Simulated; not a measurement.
# Hf2CN (R-3m): reference runs

Reference runs on Hf2CN: the cell as given and a disturbed copy, then over a range of volumes.

All numbers are computed with an electronic-structure code; they aren't measurements. Logs are shortened: lines on timing, memory, paths and dates and some standing lists are left out, and cuts for length are marked.

**1. Starting point**

Symmetry: R-3m, No. 166, trigonal system. Conventional cell: a = 3.235 Å, b = 3.235 Å, c = 15.848 Å, α = 90.00°, β = 90.00°, γ = 120.00°. Around Hf (site symmetry 3m) lie 3 C at 2.28 Å and 3 N at 2.30 Å. N (site symmetry -3m) has 6 Hf at 2.30 Å as nearest neighbours. C (site symmetry -3m) is surrounded by 6 Hf at 2.28 Å.

The cell comes from a database or a generator and needn't be the stable form of this composition.

**2. Single point, PBE**

The input, input.yaml:

```yaml
crystal:
  lattice:
    - [1.6176775252, 0.9339665546, 5.2826909208]
    - [-1.6176775252, 0.9339665546, 5.2826909208]
    - [0.0, -1.8679331092, 5.2826909208]
  atoms:
    - { symbol: Hf, position: [0.25135532, 0.25135532, 0.25135532] }
    - { symbol: Hf, position: [0.74864468, 0.74864468, 0.74864468] }
    - { symbol: "N", position: [0.5, 0.5, 0.5] }
    - { symbol: C, position: [0.0, 0.0, 0.0] }
hamiltonian:
  xc: pbe
  pseudopotentials: { kind: paw }
kpoints:
  mp_grid: { grid: [10, 10, 10] }
scf:
  occupations: { method: fermi_dirac, width: 0.05 }
output:
  forces: true
  stress: true
  eigenvalues: true
```

Potentials or basis: built-in PAW.

Launch:

```bash
$ dft run input.yaml --threads 2 --pin off --max-ram 5120MiB --backend cpu --events-out ev --progress --plain --runs-dir out
```

Standard output:

```text
Warning: RAYON_NUM_THREADS=2 ignored (pool sized by the plan → 2); use --threads N
basis.fft_grid_basis auto: the FFT boxes are laid along the combinations [[1, 0, -1], [0, 1, -1], [0, 0, 1]] of the cell's own vectors, 3.235, 3.235 and 5.603 Å long. The dense box has 24×24×40 points. Along the cell's own vectors, as sized, it would have 40×40×40, 2.78 times as many. Of the 12 symmetry operations that the crystal satisfies within crystal.symmetry.tolerance (time reversal apart; of a slab, those that keep its plane) the dense box along the cell's own vectors carries 12, and the one as laid loses 8 of those. basis.fft_grid_basis: typed keeps the cell's own vectors: state it where this run's energies or levels are differenced outside the engine with another run's, or held beside a run that keeps those vectors.
Engine: dft, aarch64-unknown-linux-gnu
Pseudopotentials: kind: paw
Pseudopotential: Hf, paw, valence charge 26, recommended cutoff 420 eV (normal), Hf.paw
Pseudopotential: N, paw, valence charge 5, recommended cutoff 420 eV (normal), N.paw
Pseudopotential: C, paw, valence charge 4, recommended cutoff 420 eV (normal), C.paw
Functional definition: PBE
  parameter kappa = 0.804
  parameter beta = 0.06672455060314922
  exchange = pbe_x(kappa = kappa, mu = beta*pi^2/3)
  correlation = pbe_c(beta = beta)
Crystal: 4 atoms, lattice volume = 47.888 Å³
Basis set: ecut = 420 eV, 923 PW (Γ), FFT grids on a1−a3, a2−a3, a3, exchange–correlation on 48×48×80 points (8 copies of the dense FFT grid, shifted against one another)
Bands: 37, of which v1, the nominal top of the filled ones, is band 31 counted from 1 (30 counted from 0)
Symmetry: 12 space group operations
Space group: R-3m (ITA 166), of the structure as read, at distance tolerance 3.6e-5 Å
k-points: 116 of 1000
Non-local potential: Hf, projectors of the file, l = 0: 3, l = 1: 2, l = 2: 2, l = 3: 3
Non-local potential: N, projectors of the file, l = 0: 2, l = 1: 2, l = 2: 1
Non-local potential: C, projectors of the file, l = 0: 2, l = 1: 2, l = 2: 1
PAW form: soft (Blöchl's): semilocal exchange-correlation on the pseudo side does not see the compensation charge
PAW one-centre angular grid: Hf, 590 points (default); XC on 64 Gauss nodes
PAW one-centre angular grid: N, 110 points (default); XC on 64 Gauss nodes
PAW one-centre angular grid: C, 110 points (default); XC on 64 Gauss nodes
Initial density: superposition of atomic densities (neutral atoms: chi_scale 0, normalization atom), corrected by the library's trained network
Initial wavefunctions: pseudopotential atomic-orbital guess
Functional: x = pbe(κ = 0.804, μ = 0.2195149727645171), c = pbe(β = 0.06672455060314922)
SCF iter   1: F=—  HF=-32083.087827 eV  |F-HF|=—  |Δ(HF+E_count)|=         —  Δρ=4.03e-3  dr2=1.96e-2  ethr=1.77e-3  ⟨swp⟩=5.1  Hψ=13529  notcnv=0  defer=10
preconditioner: auto → Kerker (q_TF=auto, 2.841 Å⁻¹)  [metal: Δε(μ)=0.060 eV  Ē_g=17.886 eV  σ=0.050 eV  W_gap=0.28  n_scr=22 (ndim 8)  ℏωp=40.5 eV  f_vac=0.000  D(μ)=1.13/eV (n_scr^D=2)]
SCF iter   2: F=—  HF=-32083.084793 eV  |F-HF|=—  |Δ(HF+E_count)|=   3.03e-3  Δρ=1.71e-3  dr2=5.13e-3  ethr=3.22e-5  ⟨swp⟩=2.0  Hψ=6032  notcnv=0  defer=38
SCF iter   3: F=—  HF=-32083.083884 eV  |F-HF|=—  |Δ(HF+E_count)|=   9.09e-4  Δρ=8.14e-4  dr2=9.93e-4  ethr=8.41e-6  ⟨swp⟩=2.0  Hψ=4982  notcnv=0  defer=38
SCF iter   4: F=—  HF=-32083.083784 eV  |F-HF|=—  |Δ(HF+E_count)|=   1.00e-4  Δρ=4.32e-4  dr2=1.41e-4  ethr=1.63e-6  ⟨swp⟩=2.1  Hψ=6935  notcnv=0  defer=38
SCF iter   5: F=—  HF=-32083.083597 eV  |F-HF|=—  |Δ(HF+E_count)|=   1.86e-4  Δρ=1.84e-4  dr2=1.78e-5  ethr=2.31e-7  ⟨swp⟩=2.1  Hψ=7849  notcnv=0  defer=38
SCF iter   6: F=—  HF=-32083.083591 eV  |F-HF|=—  |Δ(HF+E_count)|=   5.89e-6  Δρ=7.69e-5  dr2=2.26e-6  ethr=2.92e-8  ⟨swp⟩=2.3  Hψ=7155  notcnv=0  defer=38
SCF iter   7: F=—  HF=-32083.083589 eV  |F-HF|=—  |Δ(HF+E_count)|=   2.54e-6  Δρ=1.89e-5  dr2=1.54e-7  ethr=3.71e-9  ⟨swp⟩=2.2  Hψ=7750  notcnv=0  defer=38
SCF iter   8: F=-32083.083588 eV  HF=-32083.083588 eV  |F-HF|=2.43e-8  |Δ(HF+E_count)|=   5.90e-7  Δρ=7.72e-6  dr2=3.38e-8  ethr=1.64e-10  ⟨swp⟩=10.3  Hψ=23821  notcnv=0
SCF 1 converged in 8 iterations: F = -32083.083588 eV  dr2 = 3.38e-8
SCF converged after 8 iterations
Free energy (F): -32083.083588 eV
Harris-Foulkes:  -32083.083588 eV  (|F-HF|=2.43e-8)
Internal energy: -32083.074658 eV  (E = F + TS)
E sigma→0 (E₀):  -32083.079123 eV
Entropy (-TS):   -0.008931 eV (-2.233 meV/atom)
Fermi energy:    22.294599 eV
--- Per-component energies (eV) ---
  E_band       = 298.506266
  E_kinetic    = 1069.738154
  E_local      = -9680.960348  (includes V_loc(G=0)·N_el)
  E_nonlocal   = -2415.066303
  E_hartree    = 4588.937872
  E_xc         = -711.354558
  E_vxc        = -672.791897  (∫ρ·V_xc dr)
  E_paw        = -14081.907327  (= ΣΔE_a)
  E_vpaw       = 2819.698566  (= ΣTr[D̂ρ^β])
  E_aug_tail   = 0.000100  (compensation charges beyond the density's cutoff)
  E_ewald      = -10852.462249
  E_smearing   = -0.008931  (= −TS)
  E_closure    = 0.000000  (closes the sum)
  Σ components = -32083.083588   (vs F -32083.083588, Δ=0.00e0)
--- Forces (eV/Å), atoms counted from 1 ---
  atom   1  Hf     0.00000000    -0.00000000    -0.06969021
  atom   2  Hf     0.00000000     0.00000000     0.06969021
  atom   3  N     -0.00000000     0.00000000     0.00000000
  atom   4  C      0.00000000     0.00000000     0.00000000
  max |Σ_I F_I| component: 2.78e-17 eV/Å
--- Stress (GPa, compression-positive) ---
        4.843202       0.000000       0.000000
        0.000000       4.843202       0.000000
        0.000000       0.000000       4.732301
  P = ⅓ Tr σ = 4.8062 GPa (48.062 kbar)
--- Band table (eV; the first three rows and the last of 116) ---
  k-point 0: bands = ["-39.8444", "-39.7930", "-9.0941", "-8.3479", "-8.3479", "-8.2742", "-8.2689", "-8.2689", "6.2711", "10.0198", "10.2158", "10.2158", "10.2159", "10.2242", "10.2544", "10.2544", "10.2743", "10.3039", "10.3039", "10.3197", "10.3197", "10.3222", "10.3250", "11.5848", "14.5469", "17.3504", "17.3504", "21.0722", "21.3033", "21.3033", "22.5922", "22.5922", "22.6005", "24.7699", "24.7699", "25.8469", "26.6638"]
  k-point 1: bands = ["-39.8399", "-39.7910", "-9.0630", "-8.4047", "-8.3595", "-8.3359", "-8.2838", "-8.2835", "6.4020", "10.0366", "10.2193", "10.2207", "10.2231", "10.2288", "10.2516", "10.2560", "10.2764", "10.3002", "10.3036", "10.3155", "10.3159", "10.3182", "10.3188", "11.4908", "14.8281", "17.4410", "17.4547", "20.0972", "20.5803", "20.8096", "22.4700", "23.2285", "23.2307", "25.0900", "25.4200", "25.6907", "26.5459"]
  k-point 2: bands = ["-39.8278", "-39.7862", "-8.9760", "-8.5509", "-8.5060", "-8.3891", "-8.3234", "-8.3136", "6.7071", "10.0868", "10.2310", "10.2338", "10.2421", "10.2464", "10.2499", "10.2605", "10.2792", "10.2932", "10.3002", "10.3011", "10.3039", "10.3047", "10.3151", "11.3750", "15.4900", "17.4461", "17.6488", "18.6342", "19.6908", "20.1639", "22.2314", "24.2956", "24.3503", "24.8890", "25.9009", "26.0737", "26.4377"]
  k-point 115: bands = ["-39.8220", "-39.8156", "-8.7170", "-8.6851", "-8.3143", "-8.3143", "-8.3030", "-8.3030", "6.6433", "10.0153", "10.2416", "10.2497", "10.2525", "10.2525", "10.2538", "10.2538", "10.2602", "10.2877", "10.2877", "10.2914", "10.2914", "10.3233", "10.3238", "10.5495", "17.3611", "17.5001", "18.0490", "18.0490", "19.4558", "19.4558", "23.7065", "23.7371", "24.1051", "24.1051", "24.4728", "24.4728", "27.8387"]
```

Wall time 5.5 s (2 threads of Arm Neoverse V1, shared host); peak memory 0.44 GiB.

What came out:

```
Free energy            : -32083.0836 eV
Pressure               : 4.8 GPa
Largest force          : 0.070 eV/Å
Band gap on the k mesh : none (metal or under the smearing width)
```

Forces in eV/Å, atoms in the order of the input:
```
Hf   0.000  0.000 -0.070
Hf   0.000  0.000  0.070
N    0.000  0.000  0.000
C    0.000  0.000  0.000
```

Stress tensor (GPa, compression positive):
```
4.84 0.00 0.00
0.00 4.84 0.00
0.00 0.00 4.73
```

Caveat: the pressure holds a Pulay correction of +0.4 GPa for the finite cutoff. The run has no spin-orbit coupling, so splittings on Hf are missing.

**3. Single point, PBE (atoms moved at random, drawn with an rms of 0.05 Å)**

The input, input.yaml:

```yaml
crystal:
  lattice:
    - [1.6176775252, 0.9339665546, 5.2826909208]
    - [-1.6176775252, 0.9339665546, 5.2826909208]
    - [0.0, -1.8679331092, 5.2826909208]
  atoms:
    - { symbol: Hf, position: [0.254161, 0.262315, 0.236313] }
    - { symbol: Hf, position: [0.735409, 0.767404, 0.748115] }
    - { symbol: "N", position: [0.483228, 0.524096, 0.493496] }
    - { symbol: C, position: [-0.007343, -0.003058, 0.00728] }
hamiltonian:
  xc: pbe
  pseudopotentials: { kind: paw }
kpoints:
  mp_grid: { grid: [10, 10, 10] }
scf:
  occupations: { method: fermi_dirac, width: 0.05 }
output:
  forces: true
  stress: true
  eigenvalues: true
  write_density: true
  write_potential: true
  elf: true
  volumetric_format: npy
```

Potentials or basis: built-in PAW.

Launch:

```bash
$ dft run input.yaml --threads 2 --pin off --max-ram 5120MiB --backend cpu --events-out ev --progress --plain --runs-dir out
```

Run time: 84 s. Hardware: 2 threads of Arm Neoverse V1, shared host; peak memory 0.94 GiB.

The run converged. Its results:

- Free energy: -32083.0379 eV
- Pressure: 4.9 GPa
- Largest force: 0.871 eV/Å
- Band gap on the k mesh: none (metal or under the smearing width)

Forces in eV/Å, atoms in the order of the input:
```
Hf  -0.172 -0.487  0.250
Hf   0.178 -0.124 -0.624
N    0.396 -0.038 -0.044
C   -0.402  0.650  0.419
```

Stress tensor (GPa, compression positive):
```
5.44 0.21 0.30
0.21 4.78 0.53
0.30 0.53 4.38
```

Levels at points of the mesh, in eV from the Fermi level:
| k point | band 28 | band 29 | band 30 | band 31 | band 32 | band 33 |
| --- | --- | --- | --- | --- | --- | --- |
| (0.00, 0.00, 0.00) | -1.24 | -0.97 | -0.96 | 0.28 | 0.30 | 0.32 |
| (0.00, 0.00, -0.50) | -4.51 | -3.77 | -2.77 | 0.00 | 0.74 | 4.44 |
| (0.00, -0.50, 0.00) | -4.52 | -3.74 | -2.74 | 0.04 | 0.67 | 4.44 |
| (0.00, -0.50, -0.50) | -3.77 | -3.06 | -1.94 | -1.70 | 4.23 | 4.30 |
| (-0.50, 0.00, 0.00) | -4.57 | -3.68 | -2.70 | 0.14 | 0.53 | 4.46 |
| (-0.50, 0.00, -0.50) | -3.82 | -3.06 | -1.98 | -1.75 | 4.26 | 4.31 |
| (-0.50, -0.50, 0.00) | -3.84 | -3.06 | -1.95 | -1.79 | 4.27 | 4.28 |
| (-0.50, -0.50, -0.50) | -4.36 | -2.76 | -2.71 | 1.33 | 1.41 | 1.82 |

Caveat: the pressure holds a Pulay correction of +0.4 GPa for the finite cutoff. The run has no spin-orbit coupling, so splittings on Hf are missing.

**4. Single point, PBE, 11.25 Å³/atom (volume scaled by 0.94)**

The input, input.yaml:

```yaml
crystal:
  lattice:
    - [1.5846544321, 0.9149006629, 5.1748506427]
    - [-1.5846544321, 0.9149006629, 5.1748506427]
    - [0.0, -1.8298013258, 5.1748506427]
  atoms:
    - { symbol: Hf, position: [0.25135532, 0.25135532, 0.25135532] }
    - { symbol: Hf, position: [0.74864468, 0.74864468, 0.74864468] }
    - { symbol: "N", position: [0.5, 0.5, 0.5] }
    - { symbol: C, position: [0.0, 0.0, 0.0] }
hamiltonian:
  xc: pbe
  pseudopotentials: { kind: paw }
kpoints:
  mp_grid: { grid: [10, 10, 10] }
scf:
  occupations: { method: fermi_dirac, width: 0.05 }
output:
  forces: true
  stress: true
  eigenvalues: true
```

Launch:

```bash
$ dft run input.yaml --threads 2 --pin off --max-ram 5120MiB --backend cpu --events-out ev --progress --plain --runs-dir out
```

It took 4.8 s on 2 threads of Arm Neoverse V1, shared host; peak memory 0.43 GiB.

Results (log left out):

```yaml
Free_energy: -32082.8366 eV
Pressure: 23.7 GPa
Largest_force: 0.286 eV/Å
Band_gap_on_the_k_mesh: none (metal or under the smearing width)
```

Caveat: the pressure holds a Pulay correction of +0.4 GPa for the finite cutoff.

**5. Single point, PBE, 11.49 Å³/atom (volume scaled by 0.96)**

input.yaml: that of step 4 with these lines changed.

```diff
@@ -2,5 +2,5 @@
   lattice:
-    - [1.5846544321, 0.9149006629, 5.1748506427]
-    - [-1.5846544321, 0.9149006629, 5.1748506427]
-    - [0.0, -1.8298013258, 5.1748506427]
+    - [1.595814338, 0.9213438376, 5.2112944535]
+    - [-1.595814338, 0.9213438376, 5.2112944535]
+    - [0.0, -1.8426876752, 5.2112944535]
   atoms:
```

Launch:

```bash
$ dft run input.yaml --threads 2 --pin off --max-ram 5120MiB --backend cpu --events-out ev --progress --plain --runs-dir out
```

Run time: 4.9 s. Hardware: 2 threads of Arm Neoverse V1, shared host; peak memory 0.44 GiB.

The run converged. Its results:

```yaml
Free_energy: -32082.9572 eV
Pressure: 16.7 GPa
Largest_force: 0.210 eV/Å
Band_gap_on_the_k_mesh: none (metal or under the smearing width)
```

Caveat: the pressure holds a Pulay correction of +0.4 GPa for the finite cutoff.

**6. Single point, PBE, 11.73 Å³/atom (volume scaled by 0.98)**

input.yaml: that of step 5 with these lines changed.

```diff
@@ -2,5 +2,5 @@
   lattice:
-    - [1.595814338, 0.9213438376, 5.2112944535]
-    - [-1.595814338, 0.9213438376, 5.2112944535]
-    - [0.0, -1.8426876752, 5.2112944535]
+    - [1.6068203019, 0.9276981338, 5.247235551]
+    - [-1.6068203019, 0.9276981338, 5.247235551]
+    - [0.0, -1.8553962676, 5.247235551]
   atoms:
@@ -21 +21,5 @@
   eigenvalues: true
+  write_density: true
+  write_potential: true
+  elf: true
+  volumetric_format: npy
```

Potentials or basis: built-in PAW.

Launch:

```bash
$ dft run input.yaml --threads 2 --pin off --max-ram 5120MiB --backend cpu --events-out ev --progress --plain --runs-dir out
```

Wall time 7.6 s (2 threads of Arm Neoverse V1, shared host); peak memory 0.44 GiB.

Results (log left out):

| Quantity | Value |
| --- | --- |
| Free energy | -32083.0381 eV |
| Pressure | 10.5 GPa |
| Largest force | 0.138 eV/Å |
| Band gap on the k mesh | none (metal or under the smearing width) |

Caveat: the pressure holds a Pulay correction of +0.4 GPa for the finite cutoff.

**7. Single point, PBE, 11.97 Å³/atom**

input.yaml: that of step 6 with these lines changed.

```diff
@@ -2,5 +2,5 @@
   lattice:
-    - [1.6068203019, 0.9276981338, 5.247235551]
-    - [-1.6068203019, 0.9276981338, 5.247235551]
-    - [0.0, -1.8553962676, 5.247235551]
+    - [1.6176775252, 0.9339665546, 5.2826909208]
+    - [-1.6176775252, 0.9339665546, 5.2826909208]
+    - [0.0, -1.8679331092, 5.2826909208]
   atoms:
@@ -21,5 +21 @@
   eigenvalues: true
-  write_density: true
-  write_potential: true
-  elf: true
-  volumetric_format: npy
```

Launch:

```bash
$ dft run input.yaml --threads 2 --pin off --max-ram 5120MiB --backend cpu --events-out ev --progress --plain --runs-dir out
```

It took 5.5 s on 2 threads of Arm Neoverse V1, shared host; peak memory 0.44 GiB.

The run converged. Its results:

- Free energy: -32083.0836 eV
- Pressure: 4.8 GPa
- Largest force: 0.070 eV/Å
- Band gap on the k mesh: none (metal or under the smearing width)

Caveat: the pressure holds a Pulay correction of +0.4 GPa for the finite cutoff.

**8. Single point, PBE, 12.21 Å³/atom (volume scaled by 1.02)**

input.yaml: that of step 7 with these lines changed.

```diff
@@ -2,5 +2,5 @@
   lattice:
-    - [1.6176775252, 0.9339665546, 5.2826909208]
-    - [-1.6176775252, 0.9339665546, 5.2826909208]
-    - [0.0, -1.8679331092, 5.2826909208]
+    - [1.6283909336, 0.9401519438, 5.3176766485]
+    - [-1.6283909336, 0.9401519438, 5.3176766485]
+    - [0.0, -1.8803038877, 5.3176766485]
   atoms:
```

Launch:

```bash
$ dft run input.yaml --threads 2 --pin off --max-ram 5120MiB --backend cpu --events-out ev --progress --plain --runs-dir out
```

Run time: 5.8 s. Hardware: 2 threads of Arm Neoverse V1, shared host; peak memory 0.44 GiB.

It converged, with:

```yaml
Free_energy: -32083.0967 eV
Pressure: -0.3 GPa
Largest_force: 0.006 eV/Å
Band_gap_on_the_k_mesh: none (metal or under the smearing width)
```

Caveat: the pressure holds a Pulay correction of +0.3 GPa for the finite cutoff.

[end of part 1 of 2]
